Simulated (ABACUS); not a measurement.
YRh under changes of volume

One of the cells (19.774 Å³/atom); the others are scaled copies at fixed shape and fractional positions:

```
Rh Y
1.0
     3.40700    0.00000    0.00000
     0.00000    3.40700    0.00000
     0.00000    0.00000    3.40700
Rh Y
1 1
Direct
  0.00000 0.00000 0.00000
  0.50000 0.50000 0.50000
```

```yaml
Program: ABACUS 3.10.1
Functional: PBE
Potentials_or_basis: PseudoDojo NC SR 0.4.1 PBE standard
Cutoff: 1211 eV
Density_cutoff: 4844 eV
Basis: plane waves
k_mesh: 8 × 8 × 8
Occupations: fermi-dirac, width 0.05 eV
Spin: no spin polarisation
```

```csv
volume (Å³/atom),energy over the lowest point (meV/atom),pressure (GPa)
18.587,56.11,11.5
18.983,31.72,8.3
19.378,?,?
19.774,4.37,2.9
20.169,0.00,0.6
20.565,1.02,-1.4
20.960,6.91,-3.3
```

**Question.** What does the run at 19.378 Å³/atom give?

**Answer.** Energy over the lowest point 14.72 meV/atom; pressure 5.5 GPa.

Worked out: A Birch-Murnaghan fit of order 3 (a polynomial in V^(-2/3)) to the other rows has its minimum at 20.29 Å³/atom with B0 = V·E''(V) = 109 GPa and B' = 4.3. It gives 14.75 meV/atom at 19.378 Å³/atom, against the run's 14.72, and -dE/dV = 5.5 GPa, against 5.5.

Energies are extrapolated to zero smearing.

Time and hardware: 7 timed runs behind this (PBE equation of state; inputs of 2 atoms) took 9.6 to 11 s of wall time each (median 11 s), on 4 MPI ranks of AMD EPYC 7R43 (Zen 3). Launch command: `OMP_NUM_THREADS=1 mpirun -np 4 abacus > log`. The hosts were shared with other jobs.
